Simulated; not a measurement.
# TiS2: is there a lower state than plain starts find?, part 2 of 2

Plain starts of TiS2 have been run. Do the further runs listed below go lower? We look at TiS₂: its deposited structure (space group P-3m1, primitive cell doubled), with 6 atoms per cell. Source: COD entry 1010275; the sample's temperature and pressure aren't taken into account.

DFT PBE+U, PAW, plane waves, scalar-relativistic; U − J = 6.8 eV on Ti d.

### 7 Whole orbital fillings typed, random choice 2 of orbitals (Ti1 1 up 1 down, Ti2 0 up 2 down), symmetry off, plain SCF

The input, input.yaml:

```yaml
crystal:
  lattice:
    - [3.39700074, 0.0, 0.0]
    - [-3.39700074, 5.88377787, 0.0]
    - [0.0, 0.0, 5.691]
  atoms:
    - { symbol: Ti, position: [0.0, 0.0, 0.0], spin: 1.0 }
    - { symbol: Ti, position: [0.0, 0.5, 0.0], spin: -1.0 }
    - { symbol: S, position: [0.33333333, 0.33333333, 0.25] }
    - { symbol: S, position: [0.33333333, 0.83333333, 0.25] }
    - { symbol: S, position: [0.66666667, 0.16666667, 0.75] }
    - { symbol: S, position: [0.66666667, 0.66666667, 0.75] }
  symmetry: { detect: false, time_reversal: true }
magnetization:
  spin_polarized: true
hamiltonian:
  xc: pbe
  pseudopotentials: { kind: paw }
  hubbard:
    sites:
      - { site: 0, l: d, u_eff: 6.8, starting_ns: [{ spin: up, occupation_matrix: s0up }, { spin: down, occupation_matrix: s0down }] }
      - { site: 1, l: d, u_eff: 6.8, starting_ns: [{ spin: up, occupation_matrix: s1up }, { spin: down, occupation_matrix: s1down }] }
    occupation_matrices:
      s0up:
        matrix:
          - [0.085952, 0.054137, 0.183693, -0.140192, -0.149117]
          - [0.054137, 0.034099, 0.1157, -0.088301, -0.093922]
          - [0.183693, 0.1157, 0.392584, -0.299615, -0.318688]
          - [-0.140192, -0.088301, -0.299615, 0.228664, 0.243219]
          - [-0.149117, -0.093922, -0.318688, 0.243219, 0.258703]
      s0down:
        matrix:
          - [0.485524, 0.278982, -0.176027, -0.201857, 0.316586]
          - [0.278982, 0.160305, -0.101145, -0.115988, 0.181911]
          - [-0.176027, -0.101145, 0.06382, 0.073183, -0.114778]
          - [-0.201857, -0.115988, 0.073183, 0.083924, -0.131621]
          - [0.316586, 0.181911, -0.114778, -0.131621, 0.206431]
      s1down:
        matrix:
          - [0.276448, 0.415796, -0.004842, 0.16348, 0.019705]
          - [0.415796, 0.640219, 0.108314, 0.210938, 0.034995]
          - [-0.004842, 0.108314, 0.900976, -0.275222, 0.041411]
          - [0.16348, 0.210938, -0.275222, 0.179017, -0.000971]
          - [0.019705, 0.034995, 0.041411, -0.000971, 0.003341]
      s1up:
        matrix:
          - [1.0e-06, 0.0, 0.0, 0.0, 0.0]
          - [0.0, 1.0e-06, 0.0, 0.0, 0.0]
          - [0.0, 0.0, 1.0e-06, 0.0, 0.0]
          - [0.0, 0.0, 0.0, 1.0e-06, 0.0]
          - [0.0, 0.0, 0.0, 0.0, 1.0e-06]
basis:
  ecutwfc: 420
kpoints:
  mp_grid: { grid: [7, 4, 4] }
scf:
  occupations: { method: fermi_dirac, width: 0.02 }
  lower_state_search: "off"
  max_iter: 200
output:
  forces: true
  stress: true
```

The log of the run, shortened:

```text
[... 22 lines as in an earlier run ...]
Starting moments: Σ|m| = 2 μB on 2 of 6 sites
[... 2 lines as in an earlier run ...]
SCF iter   1: F=—  HF=-8599.572477 eV  |F-HF|=—  |Δ(HF+E_count)|=         —  Δρ=4.04e-2 (↑4.04e-2 ↓3.54e-2)  dr2=3.61e0  dr2_m=7.84e-1  M=-0.173 μB ∫|m|=2.452 μB  β_m=0.30  ethr=3.10e-3  ⟨swp⟩=6.5  Hψ=16394  notcnv=0
[...]
[... 1 line as in an earlier run ...]
[...]
WARN: the starting moments were not kept: the SCF closed with an absolute magnetisation of 5.5e-5 μB, where they sum to 2 μB in size (2 sites). That is at most 0.1 of that sum. Measured as dr2_m measures the in/out step, that magnetisation stands 4.0e-10 eV from none, at or under the [...]
WARN: hamiltonian.hubbard: on 3 of 4 specified blocks the occupation matrix of this SCF's result fails the test of the specified filling. At site 0 ↑ (sites count from 0 in the list of atoms of the cell that this SCF solves) the least filled combination of the orbitals specified full has [...]
spin-set hold released at iteration 20 (site moments' squared step at or under half its running peak, from the soft ceiling on): the magnetisation degrees of freedom join the quasi-Newton model from the next iteration; the mixer history was flushed
[...]
WARN: the starting moments were not kept: the SCF closed with an absolute magnetisation of 5.5e-5 μB, where they sum to 2 μB in size (2 sites). That is at most 0.1 of that sum. Measured as dr2_m measures the in/out step, that magnetisation stands 4.0e-10 eV from none, at or under the [...]
WARN: hamiltonian.hubbard: on 3 of 4 specified blocks the occupation matrix of this SCF's result fails the test of the specified filling. At site 0 ↑ (sites count from 0 in the list of atoms of the cell that this SCF solves) the least filled combination of the orbitals specified full has [...]
SCF iter  37: F=-8603.589406 eV  HF=-8603.589406 eV  |F-HF|=5.09e-11  |Δ(HF+E_count)|=  5.49e-10  Δρ=2.26e-7 (↑2.26e-7 ↓1.46e-7)  dr2=1.01e-10  dr2_m=2.26e-11  M=0.000 μB ∫|m|=0.000 μB  ethr=1.00e-12  ⟨swp⟩=1.0  Hψ=9276  notcnv=0
[...]
WARN: the starting moments were not kept: the SCF closed with an absolute magnetisation of 5.5e-5 μB, where they sum to 2 μB in size (2 sites). That is at most 0.1 of that sum. Measured as dr2_m measures the in/out step, that magnetisation stands 4.0e-10 eV from none, at or under the [...]
WARN: hamiltonian.hubbard: on 3 of 4 specified blocks the occupation matrix of this SCF's result fails the test of the specified filling. At site 0 ↑ (sites count from 0 in the list of atoms of the cell that this SCF solves) the least filled combination of the orbitals specified full has [...]
Magnetization: 0.0000 μB (24.0000 up, 24.0000 down)
Absolute magnetization: 0.0001 μB (∫|ρ↑−ρ↓|, with the PAW one-centre terms)
Spin contamination: 0.0000 ħ² per cell (⟨S²⟩ above its minimum at these occupations)
Per-site moments (μB) at R_I (Å): [(-1.7640604442864525e-5, 0.9994727302611716), (-6.8340172845054065e-6, 0.9994727302611716), (4.226080387987993e-6, 0.9994727302611716), (6.012608398835198e-6, 0.9994727302611717), (6.012594152894097e-6, 0.9994727302611716), (4.226013379403222e-6, [...]
Free energy (F): -8603.589406 eV
[...]
E sigma→0 (E₀):  -8603.589406 eV
Fermi energy:    8.889098 eV
[... 17 lines left out: energy terms ...]
--- Specified on-site occupations, and those of the state reported ---
  electrons in the specified blocks: 4.0000 specified, 4.7166 found
  site 0 (l=d) ↑: largest change of an orbital's occupation 0.8783; electrons 1.0000 specified, 1.1791 found; spectral distance 0.7326
  site 1 (l=d) ↓: largest change of an orbital's occupation 0.8342; electrons 2.0000 specified, 1.1792 found; spectral distance 0.8106
  site 0 (l=d) ↓: largest change of an orbital's occupation 0.7672; electrons 1.0000 specified, 1.1792 found; spectral distance 0.7326
  site 1 (l=d) ↑: largest change of an orbital's occupation 0.4402; electrons 0.0000 specified, 1.1792 found; spectral distance 0.6458
[... 13 lines left out: forces, stress ...]
Occupation matrices written to <dir>
```

Wall time 89 s (2 threads of an Arm CPU, shared host); peak memory 0.64 GiB.

The run ends in the same state as step 1 (non-magnetic); it took 37 iterations.

### 8 Whole orbital fillings typed, random choice 3 of orbitals (Ti1 3 up 0 down, Ti2 0 up 2 down), symmetry off, plain SCF

The input, input.yaml:

```yaml
crystal:
  lattice:
    - [3.39700074, 0.0, 0.0]
    - [-3.39700074, 5.88377787, 0.0]
    - [0.0, 0.0, 5.691]
  atoms:
    - { symbol: Ti, position: [0.0, 0.0, 0.0], spin: 0.4 }
    - { symbol: Ti, position: [0.0, 0.5, 0.0], spin: -0.4 }
    - { symbol: S, position: [0.33333333, 0.33333333, 0.25] }
    - { symbol: S, position: [0.33333333, 0.83333333, 0.25] }
    - { symbol: S, position: [0.66666667, 0.16666667, 0.75] }
    - { symbol: S, position: [0.66666667, 0.66666667, 0.75] }
  symmetry: { detect: false, time_reversal: true }
magnetization:
  spin_polarized: true
hamiltonian:
  xc: pbe
  pseudopotentials: { kind: paw }
  hubbard:
    sites:
      - { site: 0, l: d, u_eff: 6.8, starting_ns: [{ spin: up, occupation_matrix: s0up }, { spin: down, occupation_matrix: s0down }] }
      - { site: 1, l: d, u_eff: 6.8, starting_ns: [{ spin: up, occupation_matrix: s1up }, { spin: down, occupation_matrix: s1down }] }
    occupation_matrices:
      s0up:
        matrix:
          - [1.0e-06, 0.0, 0.0, 0.0, 0.0]
          - [0.0, 0.999999, 0.0, 0.0, 0.0]
          - [0.0, 0.0, 0.999999, 0.0, 0.0]
          - [0.0, 0.0, 0.0, 0.999999, 0.0]
          - [0.0, 0.0, 0.0, 0.0, 1.0e-06]
      s0down:
        matrix:
          - [1.0e-06, 0.0, 0.0, 0.0, 0.0]
          - [0.0, 1.0e-06, 0.0, 0.0, 0.0]
          - [0.0, 0.0, 1.0e-06, 0.0, 0.0]
          - [0.0, 0.0, 0.0, 1.0e-06, 0.0]
          - [0.0, 0.0, 0.0, 0.0, 1.0e-06]
      s1down:
        matrix:
          - [1.0e-06, 0.0, 0.0, 0.0, 0.0]
          - [0.0, 0.999999, 0.0, 0.0, 0.0]
          - [0.0, 0.0, 1.0e-06, 0.0, 0.0]
          - [0.0, 0.0, 0.0, 0.999999, 0.0]
          - [0.0, 0.0, 0.0, 0.0, 1.0e-06]
      s1up:
        matrix:
          - [1.0e-06, 0.0, 0.0, 0.0, 0.0]
          - [0.0, 1.0e-06, 0.0, 0.0, 0.0]
          - [0.0, 0.0, 1.0e-06, 0.0, 0.0]
          - [0.0, 0.0, 0.0, 1.0e-06, 0.0]
          - [0.0, 0.0, 0.0, 0.0, 1.0e-06]
basis:
  ecutwfc: 420
kpoints:
  mp_grid: { grid: [7, 4, 4] }
scf:
  occupations: { method: fermi_dirac, width: 0.02 }
  lower_state_search: "off"
  max_iter: 200
output:
  forces: true
  stress: true
```

The log of the run, shortened:

```text
[... 22 lines as in an earlier run ...]
Starting moments: Σ|m| = 0.8 μB on 2 of 6 sites
[... 2 lines as in an earlier run ...]
SCF iter   1: F=—  HF=-8599.252908 eV  |F-HF|=—  |Δ(HF+E_count)|=         —  Δρ=5.02e-2 (↑5.02e-2 ↓3.59e-2)  dr2=5.08e0  dr2_m=1.25e0  M=0.519 μB ∫|m|=3.322 μB  β_m=1.00  ethr=3.10e-3  ⟨swp⟩=6.5  Hψ=16319  notcnv=0
[...]
[... 1 line as in an earlier run ...]
[...]
WARN: the starting moments were not kept: 1 of 2 ended reversed and 1 kept their direction, counting a site from 0.1 of the cell's largest site moment. The largest reversed, site 1 (counted from 0, in the order of the report's site_moments_mub), started with -0.4 μB and closes at +7.8e-2 [...]
WARN: hamiltonian.hubbard: on 2 of 4 specified blocks the occupation matrix of this SCF's result fails the test of the specified filling. At site 0 ↑ (sites count from 0 in the list of atoms of the cell that this SCF solves) the least filled combination of the orbitals specified full has [...]
spin-set hold released at iteration 16 (site moments' squared step at or under half its running peak, from the soft ceiling on): the magnetisation degrees of freedom join the quasi-Newton model from the next iteration; the mixer history was flushed
[...]
WARN: the starting moments were not kept: 1 of 2 ended reversed and 1 kept their direction, counting a site from 0.1 of the cell's largest site moment. The largest reversed, site 1 (counted from 0, in the order of the report's site_moments_mub), started with -0.4 μB and closes at +7.8e-2 [...]
WARN: hamiltonian.hubbard: on 2 of 4 specified blocks the occupation matrix of this SCF's result fails the test of the specified filling. At site 0 ↑ (sites count from 0 in the list of atoms of the cell that this SCF solves) the least filled combination of the orbitals specified full has [...]
SCF iter  60: F=-8603.328497 eV  HF=-8603.328497 eV  |F-HF|=1.72e-9  |Δ(HF+E_count)|=    0.00e0  Δρ=1.29e-6 (↑1.29e-6 ↓1.05e-6)  dr2=1.92e-9  dr2_m=7.58e-10  M=0.584 μB ∫|m|=1.450 μB  ethr=3.99e-12  ⟨swp⟩=1.1  Hψ=13605  notcnv=0
[...]
WARN: the starting moments were not kept: 1 of 2 ended reversed and 1 kept their direction, counting a site from 0.1 of the cell's largest site moment. The largest reversed, site 1 (counted from 0, in the order of the report's site_moments_mub), started with -0.4 μB and closes at +7.8e-2 [...]
WARN: hamiltonian.hubbard: on 2 of 4 specified blocks the occupation matrix of this SCF's result fails the test of the specified filling. At site 0 ↑ (sites count from 0 in the list of atoms of the cell that this SCF solves) the least filled combination of the orbitals specified full has [...]
Absolute magnetization: 1.4474 μB (∫|ρ↑−ρ↓|, with the PAW one-centre terms)
Spin contamination: 0.2837 ħ² per cell (⟨S²⟩ above its minimum at these occupations)
Per-site moments (μB) at R_I (Å): [(0.745740054216043, 0.9994727302611716), (0.07803920270872713, 0.9994727302611716), (-0.0688060703186081, 0.9994727302611716), (-0.09719152964006367, 0.9994727302611717), (-0.09719178783152271, 0.9994727302611716), (-0.06880579205531014, 0.9994727302611716)]
Free energy (F): -8603.328497 eV
[...]
E sigma→0 (E₀):  -8603.327382 eV
Entropy (-TS):   -0.002229 eV (-0.372 meV/atom)
Fermi energy:    7.593381 eV
[... 17 lines left out: energy terms ...]
--- Specified on-site occupations, and those of the state reported ---
  electrons in the specified blocks: 5.0000 specified, 4.8794 found
  site 1 (l=d) ↓: largest change of an orbital's occupation 0.8125; electrons 2.0000 specified, 1.1375 found; spectral distance 0.8395
  site 0 (l=d) ↑: largest change of an orbital's occupation 0.7507; electrons 3.0000 specified, 1.7309 found; spectral distance 0.9510
  site 1 (l=d) ↑: largest change of an orbital's occupation 0.4683; electrons 0.0000 specified, 1.2351 found; spectral distance 0.6799
  site 0 (l=d) ↓: largest change of an orbital's occupation 0.2898; electrons 0.0000 specified, 0.7759 found; spectral distance 0.4201
[... 18 lines left out: forces, stress, bands ...]
Occupation matrices written to <dir>
```

Wall time 6 min (2 threads of an Arm CPU, shared host); peak memory 1.2 GiB.

This is the state of step 4 again (magnetic with very unequal moments on like atoms), after 60 iterations.

### 9 The moments typed in its input, symmetry off, default search

The input, input.yaml:

```yaml
crystal:
  lattice:
    - [3.39700074, 0.0, 0.0]
    - [-3.39700074, 5.88377787, 0.0]
    - [0.0, 0.0, 5.691]
  atoms:
    - { symbol: Ti, position: [0.0, 0.0, 0.0], spin: 0.4 }
    - { symbol: Ti, position: [0.0, 0.5, 0.0], spin: -0.4 }
    - { symbol: S, position: [0.33333333, 0.33333333, 0.25] }
    - { symbol: S, position: [0.33333333, 0.83333333, 0.25] }
    - { symbol: S, position: [0.66666667, 0.16666667, 0.75] }
    - { symbol: S, position: [0.66666667, 0.66666667, 0.75] }
  symmetry: { detect: false, time_reversal: true }
magnetization:
  spin_polarized: true
hamiltonian:
  xc: pbe
  pseudopotentials: { kind: paw }
  hubbard: { sites: [{ species: Ti, l: d, u_eff: 6.8 }] }
basis:
  ecutwfc: 420
kpoints:
  mp_grid: { grid: [7, 4, 4] }
scf:
  occupations: { method: fermi_dirac, width: 0.02 }
output:
  forces: true
  stress: true
```

The log of the run, shortened:

```text
[... 22 lines as in an earlier run ...]
Starting moments: Σ|m| = 0.8 μB on 2 of 6 sites
[... 2 lines as in an earlier run ...]
SCF iter   1: F=—  HF=-8605.222021 eV  |F-HF|=—  |Δ(HF+E_count)|=         —  Δρ=4.51e-2 (↑4.51e-2 ↓4.51e-2)  dr2=1.13e1  dr2_m=1.28e-1  M=0.000 μB ∫|m|=0.355 μB  β_m=0.30  ethr=3.10e-3  ⟨swp⟩=6.6  Hψ=16642  notcnv=0
[...]
[... 1 line as in an earlier run ...]
[...]
spin-set hold released at iteration 8 (site moments contracting): the magnetisation degrees of freedom join the quasi-Newton model from the next iteration; the mixer history was flushed
[...]
SCF iter  19: F=-8603.589406 eV  HF=-8603.589406 eV  |F-HF|=2.64e-10  |Δ(HF+E_count)|=   1.06e-9  Δρ=2.22e-7 (↑2.22e-7 ↓2.21e-7)  dr2=1.82e-11  dr2_m=4.66e-11  M=0.000 μB ∫|m|=0.000 μB  ethr=5.68e-12  ⟨swp⟩=1.0  Hψ=8942  notcnv=0
[...]
WARN: the starting moments were not kept: the SCF closed with an absolute magnetisation of 4.4e-5 μB, where they sum to 0.8 μB in size (2 sites). That is at most 0.1 of that sum. Measured as dr2_m measures the in/out step, that magnetisation stands 2.0e-10 eV from none, at or under the [...]
SCF converged after 19 iterations
Magnetization: 0.0000 μB (24.0000 up, 24.0000 down)
Absolute magnetization: 0.0001 μB (∫|ρ↑−ρ↓|, with the PAW one-centre terms)
Spin contamination: 0.0000 ħ² per cell (⟨S²⟩ above its minimum at these occupations)
Per-site moments (μB) at R_I (Å): [(-5.768592090544425e-7, 0.9994727302611716), (7.06697328561929e-7, 0.9994727302611716), (2.7647166013055645e-6, 0.9994727302611716), (-2.8193585008631065e-6, 0.9994727302611717), (-2.8193405684265277e-6, 0.9994727302611716), (2.7647329239168506e-6, [...]
Free energy (F): -8603.589406 eV
[...]
E sigma→0 (E₀):  -8603.589406 eV
Fermi energy:    8.889101 eV
[... 35 lines left out: energy terms, forces, stress, bands ...]
Occupation matrices written to <dir>
```

It took 2.2 min on 2 threads of an Arm CPU, shared host; peak memory 0.76 GiB.

The run ends in the same state as step 1 (non-magnetic); it took 19 iterations.

### 10 All ends together

```
step  iterations  state  moments of Ti1 Ti2 (μB)  total (μB)  gap (eV)  pressure (GPa)  above lowest (meV/atom)
   1          19      1                0.00 0.00        0.00      1.30             9.3                      0.0
   2          17      1                0.00 0.00        0.00      1.30             9.3                      0.0
   3          20      1                0.00 0.00        0.00      1.30             9.3                      0.0
   4          82      2                0.75 0.08        0.58      none            10.4                     43.5
   5          20      1                0.00 0.00        0.00      1.30             9.3                      0.0
   6          20      1                0.00 0.00        0.00      1.30             9.3                      0.0
   7          37      1                0.00 0.00        0.00      1.30             9.3                      0.0
   8          60      2                0.75 0.08        0.58      none            10.4                     43.5
   9          19      1                0.00 0.00        0.00      1.30             9.3                      0.0
```

States are numbered from the lowest. Starts by step: 2 parallel moments, default search for lower states; 3 opposed moments +-, default search for lower states; 4 whole orbital fillings typed, symmetry off, plain SCF; 5 the moments typed in its input, symmetry off, plain SCF; 6 the moments typed in its input, standard search for lower states; 7 whole orbital fillings typed, symmetry off, plain SCF; 8 whole orbital fillings typed, symmetry off, plain SCF; 9 the moments typed in its input, symmetry off, default search. Step 1 is the best of the earlier plain starts.

The 8 runs of this session took 21 min in all, from 29 s to 8.7 min each.

Decimal logarithm of the largest residual (eV) by iteration, counted through all cycles of a run (7 of the 8 runs):

```
iteration  step 2  step 3  step 4  step 5  step 6  step 7  step 8
        1     1.0     1.0     0.7     1.0     1.0     0.6     0.7
        2     0.4     0.4     0.4     0.4     0.4     0.3     0.5
        3     0.0     0.0    -0.1     0.0     0.0    -0.3    -0.2
        4     0.4     0.3    -0.8     0.3     0.3    -1.0    -0.4
        5    -1.1    -1.0    -1.3    -1.0    -1.0    -1.4    -0.4
        8    -1.8    -1.7    -2.1    -1.7    -1.7    -1.9    -1.6
       16    -7.8    -7.0    -2.5    -6.7    -7.0     0.0    -0.2
       23       -       -    -1.7       -       -    -1.9    -4.1
       30       -       -    -1.9       -       -    -5.2    -4.4
       38       -       -    -1.9       -       -       -    -2.7
       45       -       -    -1.4       -       -       -    -3.8
       53       -       -    -1.6       -       -       -    -5.6
       60       -       -    -0.9       -       -       -    -8.7
       67       -       -    -1.6       -       -       -       -
       75       -       -    -4.6       -       -       -       -
       82       -       -    -8.1       -       -       -       -
```

### 11 What came out

The summary covers parts 1 to 2.

```
         quantity                                                                   value
  distinct states               2 from 9 converged runs, the best start of step 1 counted
     lowest state                                                            non-magnetic
     total moment                                                        0.00 μB per cell
gap on the k-mesh                                                                 1.30 eV
         pressure                                                                 9.3 GPa
    largest force                                                              0.280 eV/Å
       next state  magnetic with very unequal moments on like atoms, 43.5 meV/atom higher
```

In words: Nothing lower turns up: the best plain start stands. The 9 converged runs end in 2 distinct states. These are lowest states among those tried, not proven ground states. The mesh has less symmetry than the lattice, which lowers the symmetry of the run.
